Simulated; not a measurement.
**Site preference of Ti in place of Al in glassy Al2O3 (180 atoms)**

At which site of glassy Al2O3 (180 atoms) does Ti in place of Al cost least, and what about the site decides it?

Program: an electronic-structure code. Level of theory: Kohn-Sham DFT, PBE, PAW (set soft_2), plane waves. Results are calculated unless marked as measured.

**1. The starting structure**

The cell holds 180 atoms: 72 Al and 108 O. Cell: a = 12.596 Å, b = 12.596 Å, c = 12.596 Å, α = 90.0°, β = 90.0°, γ = 90.0°. 180 atoms (72 Al, 108 O) placed at random at 3.05 g/cm³, melted at 4500 K for 20 ps at fixed volume with the Morse and Coulomb pair potential with partial charges (Pedone, Malavasi, Menziani, Cormack and Segre, J. Phys. Chem. B 110, 11780 (2006)). Quenched from 4500 K to 300 K at 20 K/ps and fixed volume, held 5 ps. The starting density is a measured one.

Limits known from the start: The quench rate of 20 K/ps is orders of magnitude faster than experiment, which tends to freeze in extra defects. The network of bonds at the start is that of the classical potential that made the cell, and needn't be the one that DFT or experiment would give. Sampling is at Γ alone, for a cell whose shortest periodic width is 13 Å.

**2. Single point at the start**

A single point comes first, to see the forces before anything moves.

input.yaml

```yaml
crystal:
  lattice:
    - [12.5958, 0.0, 0.0]
    - [0.0, 12.5958, 0.0]
    - [0.0, 0.0, 12.5958]
  atoms:
    - { symbol: Al, position: [0.09844, 0.35257, 0.8387] }
    - { symbol: Al, position: [0.63482, 0.66544, 0.25388] }
    - { symbol: Al, position: [0.86758, 0.36187, 0.7569] }
    - { symbol: Al, position: [0.92127, 0.41456, 0.98736] }
    - { symbol: Al, position: [0.47199, 0.66721, 0.40301] }
    - { symbol: Al, position: [0.22901, 0.5698, 0.77552] }
    - { symbol: Al, position: [0.94924, 0.81588, 0.67912] }
    - { symbol: Al, position: [0.31596, 0.52431, 0.01444] }
    - { symbol: Al, position: [0.53604, 0.65996, 0.96498] }
    - { symbol: Al, position: [0.82184, 0.52958, 0.31438] }
    - { symbol: Al, position: [0.21902, 0.123, 0.81561] }
    - { symbol: Al, position: [0.31332, 0.93582, 0.12234] }
    - { symbol: Al, position: [0.99822, 0.14109, 0.72606] }
    - { symbol: Al, position: [0.1506, 0.92797, 0.95966] }
    - { symbol: Al, position: [0.43311, 0.25217, 0.78411] }
    - { symbol: Al, position: [0.09677, 0.42427, 0.51597] }
    - { symbol: Al, position: [0.44478, 0.07908, 0.53462] }
    - { symbol: Al, position: [0.5131, 0.41166, 0.97793] }
    - { symbol: Al, position: [0.80821, 0.58622, 0.67625] }
    - { symbol: Al, position: [0.92797, 0.06018, 0.47744] }
    - { symbol: Al, position: [0.69168, 0.52859, 0.85164] }
    - { symbol: Al, position: [0.10083, 0.62934, 0.43104] }
    - { symbol: Al, position: [0.6795, 0.186, 0.77958] }
    - { symbol: Al, position: [0.79049, 0.16323, 0.5982] }
    - { symbol: Al, position: [0.58165, 0.85669, 0.10955] }
    - { symbol: Al, position: [0.60167, 0.39572, 0.67707] }
    - { symbol: Al, position: [0.18034, 0.76117, 0.63149] }
    - { symbol: Al, position: [0.91103, 0.93986, 0.89069] }
    - { symbol: Al, position: [0.89529, 0.74541, 0.35128] }
    - { symbol: Al, position: [0.42914, 0.16404, 0.18941] }
    - { symbol: Al, position: [0.89799, 0.29668, 0.4032] }
    - { symbol: Al, position: [0.62329, 0.10449, 0.01572] }
    [... 142 atom lines left out ...]
    - { symbol: O, position: [0.20658, 0.89103, 0.39632] }
    - { symbol: O, position: [0.8942, 0.71165, 0.21624] }
    - { symbol: O, position: [0.4678, 0.84475, 0.19663] }
    - { symbol: O, position: [0.98504, 0.09097, 0.15403] }
    - { symbol: O, position: [0.00287, 0.9348, 0.99709] }
    - { symbol: O, position: [0.06912, 0.8403, 0.60198] }
kpoints:
  mp_grid: { grid: [1, 1, 1] }
hamiltonian:
  xc: pbe
scf:
  occupations: { method: fixed }
output:
  forces: true
```

Command:

```sh
$ dft run input.yaml --threads 4 --pin off --max-ram 8192MiB --backend cpu --events-out ev --progress --plain --runs-dir out
```

Numbers of over 12 decimals in the logs are rounded to 6 here.

Output:

```text
[...]
Pseudopotentials: kind: paw
Pseudopotential: Al, paw, valence charge 3, recommended cutoff 420 eV (normal), Al.paw
Pseudopotential: O, paw, valence charge 6, recommended cutoff 420 eV (normal), O.paw
[... 5 lines on functional and potentials left out ...]
Crystal: 180 atoms, lattice volume = 1998.376 Å³
Basis set: ecut = 420 eV, 39127 PW (Γ), exchange–correlation on 180×180×180 points (8 copies of the dense FFT grid, shifted against one another)
Bands: 612, of which v1, the nominal top of the filled ones, is band 432 counted from 1 (431 counted from 0)
Symmetry: 1 space group operations
Space group: P1 (ITA 1), of the structure as read, at distance tolerance 1.3e-4 Å
k-points: 1
[... 5 lines on functional and potentials left out ...]
Initial density: superposition of atomic densities (neutral atoms: chi_scale 0, normalization atom), corrected by the library's trained network
Initial wavefunctions: pseudopotential atomic-orbital guess
[...]
SCF iter   1: F=—  HF=-100217.537563 eV  |F-HF|=—  |Δ(HF+E_count)|=         —  Δρ=2.48e-3  dr2=1.93e-1  ethr=1.77e-3  ⟨swp⟩=5.0  Hψ=1957  notcnv=0  defer=177
preconditioner: auto → Resta (q_TF=auto, 2.372 Å⁻¹)  ε∞=3.4  [insulator: Δε(μ)=3.055 eV  Ē_g=15.631 eV  n_scr=460 (ndim 8)  ℏωp=24.4 eV  f_vac=0.036  ε∞_Penn≈3.4]
SCF iter   2: F=—  HF=-100217.511960 eV  |F-HF|=—  |Δ(HF+E_count)|=   2.56e-2  Δρ=1.37e-3  dr2=4.52e-2  ethr=2.23e-5  ⟨swp⟩=2.0  Hψ=963  notcnv=0  defer=178
SCF iter   3: F=—  HF=-100217.513462 eV  |F-HF|=—  |Δ(HF+E_count)|=   1.50e-3  Δρ=6.05e-4  dr2=1.22e-2  ethr=5.23e-6  ⟨swp⟩=3.0  Hψ=783  notcnv=0  defer=134
automatic band count: iteration 3 solves 568 bands in place of 612: the levels show a gap, and the empty bands left out lie too high to hold charge; the band table lists the bands solved (type scf.n_extra_bands for more)
SCF iter   4: F=—  HF=-100217.512633 eV  |F-HF|=—  |Δ(HF+E_count)|=   8.29e-4  Δρ=1.85e-4  dr2=7.32e-4  ethr=1.42e-6  ⟨swp⟩=3.0  Hψ=786  notcnv=0  defer=134
SCF iter   5: F=—  HF=-100217.512756 eV  |F-HF|=—  |Δ(HF+E_count)|=   1.24e-4  Δρ=1.25e-4  dr2=2.45e-4  ethr=8.48e-8  ⟨swp⟩=2.0  Hψ=829  notcnv=0  defer=134
SCF iter   6: F=—  HF=-100217.512752 eV  |F-HF|=—  |Δ(HF+E_count)|=   4.16e-6  Δρ=2.83e-5  dr2=1.66e-5  ethr=2.83e-8  ⟨swp⟩=2.0  Hψ=817  notcnv=0  defer=131
SCF iter   7: F=—  HF=-100217.512955 eV  |F-HF|=—  |Δ(HF+E_count)|=   2.03e-4  Δρ=1.20e-5  dr2=2.48e-6  ethr=1.92e-9  ⟨swp⟩=2.0  Hψ=1000  notcnv=0  defer=129
SCF iter   8: F=—  HF=-100217.512957 eV  |F-HF|=—  |Δ(HF+E_count)|=   2.03e-6  Δρ=7.33e-6  dr2=8.85e-7  ethr=2.87e-10  ⟨swp⟩=2.0  Hψ=870  notcnv=0  defer=129
SCF iter   9: F=-100217.512958 eV  HF=-100217.512958 eV  |F-HF|=2.53e-8  |Δ(HF+E_count)|=   1.28e-7  Δρ=1.76e-6  dr2=5.48e-8  ethr=1.16e-11  ⟨swp⟩=3.0  Hψ=1811  notcnv=0
SCF 1 converged in 9 iterations: F = -100217.512958 eV  dr2 = 5.48e-8
[...]
SCF converged after 9 iterations
Free energy (F): -100217.512958 eV
Harris-Foulkes:  -100217.512958 eV  (|F-HF|=2.53e-8)
Internal energy: -100217.512958 eV  (E = F + TS)
E sigma→0 (E₀):  -100217.512958 eV
Fermi energy:    5.610590 eV
--- Per-component energies (eV) ---
[...]
Σ components = -100217.512958   (vs F -100217.512958, Δ=0.00e0)
--- Forces (eV/Å), atoms counted from 1 ---
  atom   1  Al     2.01038034    -0.39720334     1.08993846
  atom   2  Al    -0.01710693    -0.45553641    -1.67256397
  atom   3  Al     0.30941868     0.44310968     1.32543073
  atom   4  Al    -0.37880496    -0.09418805     0.60605699
[...]
atom 180  O     -0.34163653    -0.17906487     0.23737263
  max |Σ_I F_I| component: 1.31e-4 eV/Å
```

Wall time 29 s (4 threads of Arm Neoverse V2, shared host); peak memory 2.8 GiB; 1.8 min of CPU time.

The r.m.s. force at the start is 0.96 eV/Å.

**3. Relaxation**

With the cell held, the atoms are moved downhill towards a nearby minimum.

input.yaml

```yaml
crystal:
  lattice:
    - [12.5958, 0.0, 0.0]
    - [0.0, 12.5958, 0.0]
    - [0.0, 0.0, 12.5958]
  atoms:
    [... the 180 atom lines of step 2 ...]
kpoints:
  mp_grid: { grid: [1, 1, 1] }
hamiltonian:
  xc: pbe
scf:
  occupations: { method: fixed }
output:
  forces: true
relax:
  f_tol: 0.05
  max_steps: 120
```

Output:

```text
[...]
Crystal: 180 atoms, lattice volume = 1998.376 Å³
Basis set: ecut = 420 eV, 39127 PW (Γ), exchange–correlation on 180×180×180 points (8 copies of the dense FFT grid, shifted against one another)
Bands: 612, of which v1, the nominal top of the filled ones, is band 432 counted from 1 (431 counted from 0)
Symmetry: 1 space group operations
[...]
k-points: 1
[...]
SCF iter   1: F=—  HF=-100217.537563 eV  |F-HF|=—  |Δ(HF+E_count)|=         —  Δρ=2.48e-3  dr2=1.93e-1  ethr=1.77e-3  ⟨swp⟩=5.0  Hψ=1957  notcnv=0  defer=177
[...]
SCF iter   6: F=-100217.512952 eV  HF=-100217.512945 eV  |F-HF|=6.46e-6  |Δ(HF+E_count)|=   1.60e-5  Δρ=2.83e-5  dr2=1.67e-5  ethr=7.23e-9  ⟨swp⟩=2.0  Hψ=1821  notcnv=0
SCF 1 converged in 6 iterations: F = -100217.512952 eV  dr2 = 1.67e-5
[...]
relax step   1: F+E_penalty+E_count = -100217.51295155 eV  Δ(F+E_penalty+E_count) = +0.000e0 eV  max|allowed force component| = 3.140e0 eV/Å  Δτ_max = 0.0000 Å  (6 SCF iters, dr2 threshold 6.25e-5 eV, accepted)
[... from here on, the SCF cycles and remarks between the steps are left out ...]
relax step   2: F+E_penalty+E_count = -100223.39615054 eV  Δ(F+E_penalty+E_count) = -5.883e0 eV  max|allowed force component| = 2.062e0 eV/Å  Δτ_max = 0.1240 Å  (6 SCF iters, dr2 threshold 1.00e-4 eV, accepted)
relax step   3: F+E_penalty+E_count = -100228.00615376 eV  Δ(F+E_penalty+E_count) = -4.610e0 eV  max|allowed force component| = 2.954e-1 eV/Å  Δτ_max = 0.2000 Å  (7 SCF iters, dr2 threshold 1.00e-4 eV, accepted)
relax step   4: F+E_penalty+E_count = -100228.20395173 eV  Δ(F+E_penalty+E_count) = -1.978e-1 eV  max|allowed force component| = 2.381e-1 eV/Å  Δτ_max = 0.2000 Å  (7 SCF iters, dr2 threshold 5.45e-6 eV, accepted)
relax step   5: F+E_penalty+E_count = -100228.28468927 eV  Δ(F+E_penalty+E_count) = -8.074e-2 eV  max|allowed force component| = 1.650e-1 eV/Å  Δτ_max = 0.2000 Å  (8 SCF iters, dr2 threshold 3.54e-6 eV, accepted)
relax step   6: F+E_penalty+E_count = -100228.42401393 eV  Δ(F+E_penalty+E_count) = -1.393e-1 eV  max|allowed force component| = 8.913e-2 eV/Å  Δτ_max = 0.2000 Å  (7 SCF iters, dr2 threshold 1.31e-5 eV, accepted)
relax step   7: F+E_penalty+E_count = -100228.45678536 eV  Δ(F+E_penalty+E_count) = -3.277e-2 eV  max|allowed force component| = 6.131e-2 eV/Å  Δτ_max = 0.1313 Å  (9 SCF iters, accepted)
relax step   8: F+E_penalty+E_count = -100228.45855072 eV  Δ(F+E_penalty+E_count) = -1.765e-3 eV  max|allowed force component| = 3.107e-2 eV/Å  Δτ_max = 0.0460 Å  (8 SCF iters, accepted)
SCF converged after 8 iterations
Free energy (F): -100228.458551 eV
[...]
Internal energy: -100228.458551 eV  (E = F + TS)
E sigma→0 (E₀):  -100228.458551 eV
Fermi energy:    5.171180 eV
[...]
Σ components = -100228.458551   (vs F -100228.458551, Δ=0.00e0)
--- Forces (eV/Å), atoms counted from 1 ---
  atom   1  Al    -0.00030199    -0.00769005     0.01060948
  atom   2  Al     0.00344722     0.00863079    -0.01746088
  atom   3  Al     0.00919633    -0.00781085     0.01817474
  atom   4  Al    -0.00011658    -0.00102062     0.00605546
[...]
atom 180  O      0.00470975     0.00472634    -0.00064960
  max |Σ_I F_I| component: 9.75e-5 eV/Å
--- Relaxed structure (8 steps of the walk, 8 accepted, 0 SCFs on fresh bases) ---
  F+E_penalty+E_count = -100228.45855072 eV   max|allowed force component| = 3.107e-2 eV/Å
  atoms:
    - { symbol: Al, position: [0.107925, 0.346381, 0.835749] }
    - { symbol: Al, position: [0.628193, 0.676150, 0.241033] }
    - { symbol: Al, position: [0.864157, 0.358555, 0.756669] }
    - { symbol: Al, position: [0.927074, 0.416417, 0.982388] }
[...]
- { symbol: O, position: [0.068643, 0.837460, 0.605369] }
```

Run time: 3.1 min. Hardware: 4 threads; peak memory 2.8 GiB.

The relaxation converged after 8 steps, 10.9 eV below its start, with a largest force component of 0.031 eV/Å.

[end of part 1 of 3]

[Logs are printed without paths, hosts, clocks, repeated set-up lines and the standing remarks that a program may print on its own settings, such as how far it seeks lower states.]

[Hosts, paths, dates, database ids (printed as entryN), source tags and the programs' standing remarks are cut or masked in the printed files.]
